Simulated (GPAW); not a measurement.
Set up this calculation in GPAW 26.7.0, as an ASE script.

| Quantity | Value |
| --- | --- |
| Task | equation of state |
| Functional | PBEsol |
| Potentials or basis | PAW data sets generated in the run's folder for this functional |
| Cutoff | 600 eV |
| Basis | pw |
| k mesh | 8 × 8 × 3 |
| Occupations | fermi-dirac, width 0.05 eV |
| Spin | no spin polarisation |
| Ranks | 4 |
| Maxiter | 150 |
| Eos scales | [0.94, 0.96, 0.98, 1.0, 1.02, 1.04, 1.06] |

The system is SnS2.

```xyz
6
Lattice="3.6758 0.0000 0.0000 -1.8379 3.1834 0.0000 0.0000 0.0000 12.3389" Properties=species:S:1:pos:R:3 pbc="T T T"
Sn    1.8379    1.0611    1.5425
Sn    0.0000    2.1223    7.7120
S     0.0000    0.0000    6.2508
S     0.0000    0.0000    0.0813
S     0.0000    2.1223    3.0034
S     1.8379    1.0611    9.1728
```

Measurements of this composition are mostly on another form, of space group No. 164.

The input as run:

run.py

```python
from ase import Atoms
from ase.eos import EquationOfState
from ase.io import Trajectory
from ase.units import GPa
from ase.parallel import parprint
from gpaw import GPAW, PW, setup_paths

setup_paths.insert(0, '.')

atoms = Atoms(['Sn', 'Sn', 'S', 'S', 'S', 'S'],
              cell=[[3.6758468805, 0.0, 0.0],
                    [-1.8379234402, 3.1833767789, 0.0],
                    [0.0, 0.0, 12.33894862]],
              scaled_positions=[[0.6666666667, 0.3333333333, 0.12501007],
                                [0.3333333333, 0.6666666667, 0.62501007],
                                [0.0, 0.0, 0.50658781],
                                [0.0, 0.0, 0.00658781],
                                [0.3333333333, 0.6666666667, 0.24340412],
                                [0.6666666667, 0.3333333333, 0.74340412]],
              pbc=True)

traj = Trajectory('eos.traj', 'w')
volumes, energies = [], []
for x in [0.94, 0.96, 0.98, 1.0, 1.02, 1.04, 1.06]:
    a = atoms.copy()
    a.set_cell(atoms.cell * x**(1 / 3), scale_atoms=True)
    calc = GPAW(mode=PW(600),
                xc='PBEsol',
                kpts={'size': (8, 8, 3), 'gamma': True},
                occupations={'name': 'fermi-dirac', 'width': 0.05},
                nbands=43,
                convergence={'density': 1e-05, 'energy': 1e-05},
                maxiter=150,
                txt=f'eos-{x:.2f}.txt')
    a.calc = calc
    energies.append(a.get_potential_energy(force_consistent=True))
    volumes.append(a.get_volume())
    p = -a.get_stress()[:3].mean() / GPa
    calc.write(f'eos-{x:.2f}.gpw')
    traj.write(a)
    parprint(f'{x:.2f} {volumes[-1]:10.4f} A^3 {energies[-1]:14.6f} eV {p:9.3f} GPa', flush=True)

v0, e0, B = EquationOfState(volumes, energies, eos='birchmurnaghan').fit()
parprint(f'V0 = {v0:.4f} A^3, E0 = {e0:.6f} eV, B0 = {B / GPa:.2f} GPa')
```

Potentials or basis: PAW data sets generated in the run's folder for this functional, pw.

The run is started by

```sh
$ gpaw-setup -f PBEsol S Sn
$ OMP_NUM_THREADS=1 mpirun -n 4 gpaw python run.py
```

It gave:

```
Equilibrium volume                        : 23.82 Å³/atom
Bulk modulus at fixed shape and positions : 76 GPa
Pressure derivative of the bulk modulus   : 4.7
```

Caveat: the cell was scaled at fixed shape and fractional positions, which overstates the stiffness of a crystal with free parameters, most of all of layers and chains; this functional lacks dispersion, which binds the layers, so the pressure and a relaxed spacing across them are unreliable.

Run time: 4.4 min on 4 MPI ranks on Arm Neoverse V1 (shared host), peak memory 0.46 GiB a rank.
